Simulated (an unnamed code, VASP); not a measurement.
# Cross-check of ScPt3 between VASP and the unnamed code

Wanted: the spread between two codes on one cell, functional and k mesh. The cell is taken from a series of runs on this material, whose earlier steps may have relaxed, scaled, displaced or heated it; both programs get it as it stands.

Method: plane waves, with VASP 6.6.1 beside it; PBEsol with D3(BJ), in the unnamed code.

### 1. Starting point

The structure is cubic, space group Pm-3m (No. 221). Conventional cell: a = 3.958 Å, b = 3.958 Å, c = 3.958 Å, α = 90.00°, β = 90.00°, γ = 90.00°. Nearest to Pt lie 8 Pt at 2.80 Å and 4 Sc at 2.80 Å. Nearest to Sc lie 12 Pt at 2.80 Å. Farther neighbours are not listed.

Coordinates:

```cif
data_structure
_symmetry_space_group_name_H-M 'P 1'
_symmetry_Int_Tables_number 1
_cell_length_a 3.9580
_cell_length_b 3.9580
_cell_length_c 3.9580
_cell_angle_alpha 90.000
_cell_angle_beta 90.000
_cell_angle_gamma 90.000
_cell_volume 62.01
loop_
_atom_site_label
_atom_site_type_symbol
_atom_site_fract_x
_atom_site_fract_y
_atom_site_fract_z
_atom_site_occupancy
Pt1 Pt 0.50000 0.50000 0.00000 1
Pt2 Pt 0.50000 0.00000 0.50000 1
Pt3 Pt 0.00000 0.50000 0.50000 1
Sc4 Sc 0.00000 0.00000 0.00000 1
```

### 2. The unnamed code: relaxation of cell and atoms, PBEsol with D3(BJ)

The unnamed code runs on its default PAW (the set named soft_2) files.

The relaxed volume is the usual yardstick between codes: in a stiff, nearly cubic crystal its relative difference is about their pressure difference at one cell divided by the bulk modulus.

File input.yaml:

```yaml
crystal:
  lattice:
    - [3.958, 0.0, 0.0]
    - [0.0, 3.958, 0.0]
    - [0.0, 0.0, 3.958]
  atoms:
    - { symbol: Pt, position: [0.5, 0.5, 0.0] }
    - { symbol: Pt, position: [0.5, 0.0, 0.5] }
    - { symbol: Pt, position: [0.0, 0.5, 0.5] }
    - { symbol: Sc, position: [0.0, 0.0, 0.0] }
kpoints:
  mp_grid: { grid: [8, 8, 8] }
scf:
  occupations: { method: fermi_dirac, width: 0.05 }
hamiltonian:
  xc: pbesol
  pseudopotentials: { kind: paw }
  dispersion: d3bj
relax:
  f_tol: 0.01
  max_steps: 60
  cell: { stress_tol: 0.02 }
output:
  forces: true
  stress: true
```

Command:

```
$ dft run input.yaml --threads 4 --pin off --max-ram 8192MiB --backend cpu --events-out ev --progress --plain --runs-dir out
```

Numbers of over 12 decimals in the logs are rounded to 6 here.

The program printed:

```text
Engine: dft, aarch64-unknown-linux-gnu
Pseudopotentials: kind: paw
Pseudopotential: Pt, paw, valence charge 18, recommended cutoff 420 eV (normal), Pt.paw
Pseudopotential: Sc, paw, valence charge 11, recommended cutoff 420 eV (normal), Sc.paw
Functional definition: PBEsol
  exchange = pbesol_x
  correlation = pbesol_c
Crystal: 4 atoms, lattice volume = 62.005 Å³
Basis set: ecut = 420 eV, 1213 PW (Γ), exchange–correlation on 54×54×54 points (8 copies of the dense FFT grid, shifted against one another)
Bands: 39, of which v1, the nominal top of the filled ones, is band 33 counted from 1 (32 counted from 0)
Symmetry: 48 space group operations
Space group: Pm-3m (ITA 221), of the structure as read, at distance tolerance 4.0e-5 Å
k-points: 35 of 512
Non-local potential: Pt, projectors of the file, l = 0: 3, l = 1: 2, l = 2: 2, l = 3: 1
Non-local potential: Sc, projectors of the file, l = 0: 3, l = 1: 2, l = 2: 3, l = 3: 1
PAW form: soft (Blöchl's): semilocal exchange-correlation on the pseudo side does not see the compensation charge
PAW frozen core: Pt, regenerated for the run's functional, and the local potential with it (the file was generated under x = pbe(κ = 0.804, μ = 0.219515), c = pbe(β = 0.066725))
PAW frozen core: Sc, regenerated for the run's functional, and the local potential with it (the file was generated under x = pbe(κ = 0.804, μ = 0.219515), c = pbe(β = 0.066725))
PAW one-centre angular grid: Pt, 590 points (default); XC on 64 Gauss nodes
PAW one-centre angular grid: Sc, 590 points (default); XC on 64 Gauss nodes
Initial density: superposition of atomic densities (neutral atoms: chi_scale 0, normalization atom), corrected by the library's trained network
Initial wavefunctions: pseudopotential atomic-orbital guess
Functional: x = pbesol(κ = 0.804, μ = 0.123457), c = pbesol(β = 0.046)
SCF iter   1: F=—  HF=-39269.906658 eV  |F-HF|=—  |Δ(HF+E_count)|=         —  Δρ=1.02e-2  dr2=9.14e-2  ethr=1.77e-3  ⟨swp⟩=5.3  Hψ=4297  notcnv=0
preconditioner: auto → Kerker (q_TF=auto, 2.750 Å⁻¹)  [metal: Δε(μ)=0.065 eV  Ē_g=10.027 eV  σ=0.050 eV  W_gap=0.31  n_scr=26 (ndim 8)  ℏωp=29.4 eV  f_vac=0.000  D(μ)=3.31/eV (n_scr^D=26)]
SCF iter   2: F=—  HF=-39269.895764 eV  |F-HF|=—  |Δ(HF+E_count)|=   1.09e-2  Δρ=4.72e-3  dr2=2.25e-2  ethr=1.41e-4  ⟨swp⟩=2.0  Hψ=1821  notcnv=0  defer=41
SCF iter   3: F=—  HF=-39269.892435 eV  |F-HF|=—  |Δ(HF+E_count)|=   3.33e-3  Δρ=9.41e-4  dr2=7.82e-4  ethr=3.46e-5  ⟨swp⟩=2.1  Hψ=1716  notcnv=0  defer=41
SCF iter   4: F=—  HF=-39269.892285 eV  |F-HF|=—  |Δ(HF+E_count)|=   1.50e-4  Δρ=2.52e-4  dr2=9.07e-5  ethr=1.20e-6  ⟨swp⟩=2.1  Hψ=1897  notcnv=0  defer=41
SCF iter   5: F=—  HF=-39269.892232 eV  |F-HF|=—  |Δ(HF+E_count)|=   5.22e-5  Δρ=6.62e-5  dr2=2.00e-6  ethr=1.40e-7  ⟨swp⟩=2.0  Hψ=1684  notcnv=0  defer=41
SCF iter   6: F=—  HF=-39269.892232 eV  |F-HF|=—  |Δ(HF+E_count)|=   4.67e-7  Δρ=1.45e-5  dr2=1.54e-7  ethr=3.07e-9  ⟨swp⟩=2.0  Hψ=1815  notcnv=0  defer=41
SCF iter   7: F=-39269.892232 eV  HF=-39269.892232 eV  |F-HF|=2.04e-9  |Δ(HF+E_count)|=   3.14e-8  Δρ=2.88e-6  dr2=4.90e-9  ethr=1.54e-10  ⟨swp⟩=4.0  Hψ=4196  notcnv=0
SCF 1 converged in 7 iterations: F = -39269.892232 eV  dr2 = 4.90e-9
  greatest PAW one-centre occupation: 1.000 electrons in one spin orbital (limit 2), on the Pt atom at site 2 (counted from 0), in its partial waves of l = 0
relax step   1: F+E_penalty+E_count = -39269.89223190 eV  Δ(F+E_penalty+E_count) = +0.000e0 eV  max|allowed force component| = 5.972e-29 eV/Å  Δτ_max = 0.0000 Å  P = -8.359 GPa  Ω = 62.005 Å³  (7 SCF iters, dr2 threshold 1.00e-7 eV, accepted)
[...]
relax step   3: F+E_penalty+E_count = -39269.95261875 eV  Δ(F+E_penalty+E_count) = -6.039e-2 eV  max|allowed force component| = 1.693e-29 eV/Å  Δτ_max = 0.0000 Å  P = -1.183 GPa  Ω = 60.048 Å³  energy of the carried Pulay correction = +6.624e-4 eV  (10 SCF iters, accepted)
[...]
relax step   4: F+E_penalty+E_count = -39269.95378806 eV  Δ(F+E_penalty+E_count) = -1.169e-3 eV  max|allowed force component| = 1.479e-29 eV/Å  Δτ_max = 0.0000 Å  P = +0.094 GPa  Ω = 59.738 Å³  energy of the carried Pulay correction = +7.695e-4 eV  (6 SCF iters, dr2 threshold 4.00e-7 eV, accepted)
[...]
relax step   5: F+E_penalty+E_count = -39269.95378698 eV  Δ(F+E_penalty+E_count) = +1.084e-6 eV  max|allowed force component| = 1.131e-29 eV/Å  Δτ_max = 0.0000 Å  P = +0.001 GPa  Ω = 59.760 Å³  energy of the carried Pulay correction = +7.618e-4 eV  (6 SCF iters, dr2 threshold 2.22e-8 eV, accepted)
[...]
relax step   6: F+E_penalty+E_count = -39269.95297129 eV  Δ(F+E_penalty+E_count) = +8.157e-4 eV  max|allowed force component| = 1.847e-29 eV/Å  Δτ_max = 0.0000 Å  P = +0.010 GPa  Ω = 59.760 Å³  stress off target by 1.03e-2 GPa  SCF on the basis re-selected at this cell (its energy is not comparable with the rows above)  (9 SCF iters)
basis re-selected at this cell: Δ(F+E_penalty+E_count) = +8.157e-4 eV, ΔP = +0.009 GPa vs the last step (what re-selecting the basis moved, of the pressure what is left beyond the Pulay correction that the steps carried, after the strain that the cell walked since its last selection, with what the two solves' SCF thresholds leave and, on support functions, any second-order correction that the steps lacked; it is no m [...]
SCF converged after 9 iterations
Free energy (F): -39269.952971 eV
Harris-Foulkes:  -39269.952971 eV  (|F-HF|=1.46e-11)
Internal energy: -39269.925976 eV  (E = F + TS)
E sigma→0 (E₀):  -39269.939474 eV
Entropy (-TS):   -0.026995 eV (-6.749 meV/atom)
Fermi energy:    21.597530 eV
--- Per-component energies (eV) ---
  E_band       = -516.158372
  E_kinetic    = 2185.352304
  E_local      = -5242.806886  (includes V_loc(G=0)·N_el)
  E_nonlocal   = 688.381025
  E_hartree    = 1943.398840
  E_xc         = -890.692699
  E_vxc        = -1044.175858  (∫ρ·V_xc dr)
  E_paw        = -28880.822055  (= ΣΔE_a)
  E_vpaw       = -989.707187  (= ΣTr[D̂ρ^β])
  E_aug_tail   = 0.000551  (compensation charges beyond the density's cutoff)
  E_ewald      = -9070.811682
  E_disp       = -2.915343  (pairwise vdW)
  E_core_change = 0.989969  (= ΣΔE_core)
  E_smearing   = -0.026995  (= −TS)
  E_closure    = -0.000000  (closes the sum)
  Σ components = -39269.952971   (vs F -39269.952971, Δ=0.00e0)
--- Forces (eV/Å), atoms counted from 1 ---
  atom   1  Pt     0.00000000     0.00000000    -0.00000000
  atom   2  Pt     0.00000000     0.00000000     0.00000000
  atom   3  Pt    -0.00000000     0.00000000     0.00000000
  atom   4  Sc    -0.00000000    -0.00000000    -0.00000000
  max |Σ_I F_I| component: 2.71e-29 eV/Å
--- Stress (GPa, compression-positive) ---
        0.010345      -0.000000      -0.000000
       -0.000000       0.010345       0.000000
       -0.000000       0.000000       0.010345
  P = ⅓ Tr σ = 0.0103 GPa (0.103 kbar)
--- Relaxed structure (5 steps of the walk, 4 accepted, 1 SCFs on fresh bases) ---
  F+E_penalty+E_count = -39269.95297129 eV   max|allowed force component| = 1.847e-29 eV/Å   (the final SCF, on the basis selected at the relaxed cell)
  cell:  # Å, volume = 59.7600 Å³
    - [3.909641, 0, 0]
    - [0, 3.909641, 0]
    - [0, 0, 3.909641]
  atoms:
    - { symbol: Pt, position: [0.5, 0.5, 0] }
    - { symbol: Pt, position: [0.5, 0, 0.5] }
    - { symbol: Pt, position: [0, 0.5, 0.5] }
    - { symbol: Sc, position: [0, 0, 0] }
```

Wall time 15 s (4 threads of Arm Neoverse N1, shared host); peak memory 0.42 GiB.

In the SCF lines HF is the Harris–Foulkes energy and dr2 the Hartree energy of the density residual, in eV; the loop may stop once dr2 is under the threshold and the program's other checks hold. Hψ counts applications of the Hamiltonian.

### 3. VASP: relaxation of cell and atoms, PBEsol with D3(BJ)

The same cell, functional, mesh and smearing now go to VASP, with its own data sets.

Lines of VASP's logs that name or quote its potential files are left out.

File INCAR:

```
SYSTEM = ScPt3
PREC = Accurate ; ENCUT = 600
EDIFF = 1E-7 ; ISMEAR = -1
SIGMA = 0.05 ; LREAL = .False.
LASPH = .True. ; NELM = 60
ALGO = Normal ; ISIF = 3
LWAVE = .False. ; LCHARG = .False.
GGA = PS ; IVDW = 12
IBRION = 2 ; NSW = 80
EDIFFG = -0.01
```

File POSCAR:

```
ScPt3
1.0
    3.9580000000      0.0000000000      0.0000000000
    0.0000000000      3.9580000000      0.0000000000
    0.0000000000      0.0000000000      3.9580000000
Pt Sc
3 1
Direct
    0.5000000000      0.5000000000      0.0000000000
    0.5000000000      0.0000000000      0.5000000000
    0.0000000000      0.5000000000      0.5000000000
    0.0000000000      0.0000000000      0.0000000000
```

File KPOINTS:

```
Automatic mesh
0
Gamma
  8 8 8
  0 0 0
```

PAW data sets: Pt and Sc_sv (PBE family, release 64).

Command:

```
$ mpirun -np 1 vasp_std > vasp.out
```

The program printed:

```text
[banner, memory and clock lines left out]
POSCAR found type information on POSCAR PtSc
 POSCAR found :  2 types and       4 ions
|                                                                             |
|                                                                             |
|     You enforced a specific xc type in the INCAR file but a different       |
|     [... a line on the potential file left out ...]
|     I HOPE YOU KNOW WHAT YOU ARE DOING!                                     |
|                                                                             |

 LDA part: xc-table for (Slater+PW92), standard interpolation
 POSCAR, INCAR and KPOINTS ok, starting setup
 FFT: planning ... GRIDC
 FFT: planning ... GRID_SOFT
 FFT: planning ... GRID
 WAVECAR not read
 entering main loop
N       E                     dE             d eps       ncg     rms          rms(c)
DAV:   1     0.413040965507E+03    0.41304E+03   -0.21184E+04  1680   0.197E+03
DAV:   2     0.150466579612E+02   -0.39799E+03   -0.39404E+03  1680   0.497E+02
DAV:   3    -0.328099339488E+02   -0.47857E+02   -0.47246E+02  2792   0.128E+02
DAV:   4    -0.340892368375E+02   -0.12793E+01   -0.12672E+01  2248   0.277E+01
DAV:   5    -0.341328790272E+02   -0.43642E-01   -0.43594E-01  2240   0.333E+00    0.201E+01
DAV:   6    -0.320750433354E+02    0.20578E+01   -0.51001E+00  2264   0.187E+01    0.845E+00
DAV:   7    -0.317841734992E+02    0.29087E+00   -0.15579E+00  2744   0.137E+01    0.304E+00
DAV:   8    -0.317399824791E+02    0.44191E-01   -0.23901E-01  2664   0.392E+00    0.190E+00
DAV:   9    -0.317340521572E+02    0.59303E-02   -0.57651E-02  2584   0.165E+00    0.790E-01
DAV:  10    -0.317299941044E+02    0.40581E-02   -0.16451E-02  2736   0.968E-01    0.678E-02
DAV:  11    -0.317299972139E+02   -0.31095E-05   -0.18582E-04  2272   0.119E-01    0.933E-03
DAV:  12    -0.317299995577E+02   -0.23438E-05   -0.10113E-05  2840   0.241E-02    0.655E-03
DAV:  13    -0.317299992497E+02    0.30802E-06   -0.11342E-06  2576   0.788E-03    0.105E-03
DAV:  14    -0.317299992641E+02   -0.14442E-07   -0.95686E-08  1408   0.366E-03
   1 F= -.34537755E+02 E0= -.34523044E+02  d E =-.345378E+02
[...]
2 F= -.34257424E+02 E0= -.34246578E+02  d E =0.280331E+00
[...]
3 F= -.34596829E+02 E0= -.34583239E+02  d E =-.590737E-01
       N       E                     dE             d eps       ncg     rms          rms(c)
DAV:   1    -0.316850672996E+02    0.21938E-02   -0.71108E-03  1944   0.828E-01    0.134E-01
DAV:   2    -0.316848021476E+02    0.26515E-03   -0.17852E-03  2432   0.285E-01    0.726E-02
DAV:   3    -0.316847406098E+02    0.61538E-04   -0.40415E-04  2608   0.206E-01    0.229E-02
DAV:   4    -0.316847350109E+02    0.55989E-05   -0.28968E-05  2128   0.406E-02    0.147E-02
DAV:   5    -0.316847365881E+02   -0.15771E-05   -0.25047E-06  2240   0.112E-02    0.156E-03
DAV:   6    -0.316847366389E+02   -0.50775E-07   -0.14830E-07  1616   0.428E-03
   4 F= -.34596877E+02 E0= -.34583318E+02  d E =-.591223E-01
[... lines that VASP prints between these steps are left out, but for these:]
 ZBRENT: interpolating
 reached required accuracy - stopping structural energy minimisation
```

[end of part 1 of 2]

[Lines on the potential files, build, host, timing and source positions are cut from VASP's logs without a mark.]

[Logs are printed without paths, hosts, clocks, repeated set-up lines and the standing remarks that a program may print on its own settings, such as how far it seeks lower states.]

[Hosts, paths, dates, database ids (printed as entryN), source tags and the programs' standing remarks are cut or masked in the printed files.]

[VASP runs that did not converge can be left out without a line of their own.]
